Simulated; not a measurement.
**SrC2: what changed settings do**

All trials start from this input:

```yaml
crystal:
  lattice:
    - [-2.05715, 2.05715, 3.383]
    - [2.05715, -2.05715, 3.383]
    - [2.05715, 2.05715, -3.383]
  atoms:
    - { symbol: Sr, position: [0.0, 0.0, 0.0] }
    - { symbol: C, position: [0.412, 0.412, 0.0] }
    - { symbol: C, position: [0.588, 0.588, 0.0] }
basis:
  ecutwfc: 420
kpoints:
  mp_grid: { grid: [6, 6, 6] }
hamiltonian:
  xc: pbe
scf:
  occupations: { method: gaussian, width: 0.1 }
output:
  forces: true
  stress: true
  eigenvalues: true
```

Command:

```bash
dft run input.yaml --threads 1 --pin off --max-ram 1331MiB --backend cpu --events-out ev --progress --plain --runs-dir out
```

The run converges in 7 SCF iterations on 30 irreducible k-points: pressure 7.05 GPa, largest force 6.554 eV/Å, gap on the sampled k-points 1.94 eV.

Settings here are deliberately varied, not converged. Each trial's input is given as a difference from the reference's; energies are extrapolated to zero smearing where there is one, and pressure is positive in compression. Charged cells sit in a uniform background, and their pressures hang on that convention.

Trial 1:

```diff
 hamiltonian:
+  dispersion: d3bj
 scf:
-  occupations: { method: gaussian, width: 0.1 }
+  occupations: { method: fermi_dirac, width: 0.69 }
+  mixing: { algorithm: anderson }
+  initial_density: { chi_scale: 0, normalization: atom }
+  max_iter: 56
```

The run converges in 8 SCF iterations on 30 irreducible k-points: pressure 5.83 GPa, largest force 7.037 eV/Å.

Trial 2:

```diff
 kpoints:
-  mp_grid: { grid: [6, 6, 6] }
+  mp_grid: { grid: [1, 1, 1] }
 scf:
-  occupations: { method: gaussian, width: 0.1 }
+  occupations: { method: gaussian, width: 0.021 }
+  mixing: { algorithm: msr1, ndim: 2 }
+  initial_density: { chi_scale: 0, normalization: atom }
+  max_iter: 80
+  convergence: { dr2_threshold: "1e-4 eV" }
+magnetization:
+  spin_polarized: true
+  initial_magnetization: 3.0
+  spin_locking: { lock_magnetization: hard }
```

The run converges in 7 SCF iterations on 1 irreducible k-point: energy 2.73 eV per atom above the reference, pressure 24.16 GPa, largest force 18.471 eV/Å, cell moment 3.00 μB. It warns that the SCF threshold is loose for the forces; that the SCF threshold is loose for the stress.

Trial 3:

```diff
+total_charge: -1
 scf:
+  mixing: { algorithm: anderson, ndim: 20 }
+  initial_density: { chi_scale: 0, normalization: atom }
+  max_iter: 71
```

The run converges in 8 SCF iterations on 30 irreducible k-points: pressure -7.85 GPa (with the neutralising background of the charged cell), largest force 8.776 eV/Å, no gap.

Trial 4:

```diff
 crystal:
   atoms:
-    - { symbol: C, position: [0.588, 0.588, 0.0] }
+    - { symbol: C, position: [0.588, 0.588, 0.0], spin: 5.0 }
 kpoints:
-  mp_grid: { grid: [6, 6, 6] }
+  mp_grid: { grid: [2, 1, 4] }
 scf:
+  lower_state_search: "off"
+  eigensolver: { kind: davidson, full_accuracy: true }
+  max_iter: 80
+  convergence: { dr2_threshold: "1e-6 eV" }
 output:
+  populations: true
+  optics: { e_range: [0, 10], sigma: 0.2 }
+magnetization:
+  spin_polarized: true
```

The run converges in 17 SCF iterations on 5 irreducible k-points: energy 29.2 meV per atom above the reference, pressure 8.00 GPa, largest force 6.252 eV/Å, gap on the sampled k-points 2.09 eV, cell moment 0.00 μB. It warns that the SCF threshold is loose for the forces; that the starting moments were lost; that the SCF threshold is loose for the stress; that the mesh lowers the symmetry.

Trial 5:

```diff
 kpoints:
-  mp_grid: { grid: [6, 6, 6] }
+  mp_grid: { kspacing: 1.0 }
 hamiltonian:
-  xc: pbe
+  xc: lda
 scf:
-  occupations: { method: gaussian, width: 0.1 }
+  occupations: { method: fixed }
```

The run converges in 6 SCF iterations on 6 irreducible k-points: pressure 2.51 GPa, largest force 5.984 eV/Å, gap on the sampled k-points 2.16 eV.

Trial 6:

```diff
+total_charge: 1
 scf:
+  n_extra_bands: 1
```

The run converges in 8 SCF iterations on 30 irreducible k-points: pressure 21.22 GPa (with the neutralising background of the charged cell), largest force 6.838 eV/Å, no gap.

Trial 7:

```diff
 kpoints:
-  mp_grid: { grid: [6, 6, 6] }
+  mp_grid: { grid: [4, 4, 4] }
 hamiltonian:
+  dispersion: d3bj
+relax:
+  adjacent_minimum: "off"
+  f_tol: 0.02
+  max_steps: 10
```

The relaxation ends after 4 steps and 24 SCF iterations, 71.0 meV per atom in free energy under its start, at 19.09 Å³/atom: pressure -0.79 GPa, largest force 0.017 eV/Å, gap on the sampled k-points 1.71 eV. It warns that the SCF threshold is loose for the stress.

Trial 8:

```diff
 hamiltonian:
-  xc: pbe
+  xc: pbesol
```

The run converges in 7 SCF iterations on 30 irreducible k-points: pressure 5.01 GPa, largest force 6.619 eV/Å, gap on the sampled k-points 1.82 eV.

Trial 9:

```diff
 basis:
+  ecutrho_ratio: 2
 scf:
+  max_iter: 72
```

The run converges in 7 SCF iterations on 30 irreducible k-points: energy 0.97 meV per atom below the reference, pressure 7.10 GPa, largest force 6.558 eV/Å, gap on the sampled k-points 1.94 eV. It warns that the density cutoff lies under the recommended one.

Trial 10:

```diff
 hamiltonian:
+  dispersion: d4
```

The run converges in 7 SCF iterations on 30 irreducible k-points: pressure 5.90 GPa, largest force 6.568 eV/Å, gap on the sampled k-points 1.94 eV.

Wall-clock times with 3 atoms in the input: LDA single point, 1.7 s; PBEsol single point, 3.5 s; PBE+D3(BJ) single point, 4.1 s; PBE+D4 single point, 4.2 s; PBE single point (6 runs), 2.1 to 30 s each; PBE+D3(BJ) relaxation, 8 s. They ran on one thread (processor not recorded). This isn't a like-for-like benchmark. The program was a development build.
